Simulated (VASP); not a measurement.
Here is a VASP 6.6.1 calculation.

File INCAR:

```
SYSTEM = BaO2
PREC = Accurate
ENCUT = 600
EDIFF = 1E-7
ISMEAR = 0
SIGMA = 0.02
LREAL = .False.
LASPH = .True.
NELM = 100
ALGO = Normal
ISIF = 3
LWAVE = .False.
LCHARG = .False.
GGA = PE
IVDW = 12
IBRION = 2
NSW = 70
EDIFFG = -0.02
```

The input KPOINTS:

```
regular mesh
0
Gamma
  10 10 10
  0 0 0
```

The input POSCAR:

```
BaO2
1.0
   -1.9190070000      1.9190070000      3.4491000000
    1.9190070000     -1.9190070000      3.4491000000
    1.9190070000      1.9190070000     -3.4491000000
Ba O
1 2
Direct
    0.0000000000      0.0000000000      0.0000000000
    0.3916640000      0.3916640000      0.0000000000
    0.6083360000      0.6083360000      0.0000000000
```

Potentials or basis: VASP PAW PBE potentials, release 64 (Ba_sv, O).

Launch:

```console
$ cat potpaw_PBE.64/Ba_sv/POTCAR potpaw_PBE.64/O/POTCAR > POTCAR
$ mpirun -np 1 vasp_std > vasp.out
```

(1) What does it give for the relaxed volume?

(2) Predict the band gap on the k mesh.

## Answers

(1) 16.95 Å³/atom.

(2) 2.24 eV, direct.

Caveat: spin-orbit coupling is left out, which moves the levels of the heavy elements.

Run time: the PBE+D3(BJ) cell relaxation behind this (3 atoms in its input) took 2.6 min of wall time on one MPI rank of Intel Xeon Platinum 8259CL (Skylake/Cascade Lake). The host was shared with other jobs, which can slow a run.
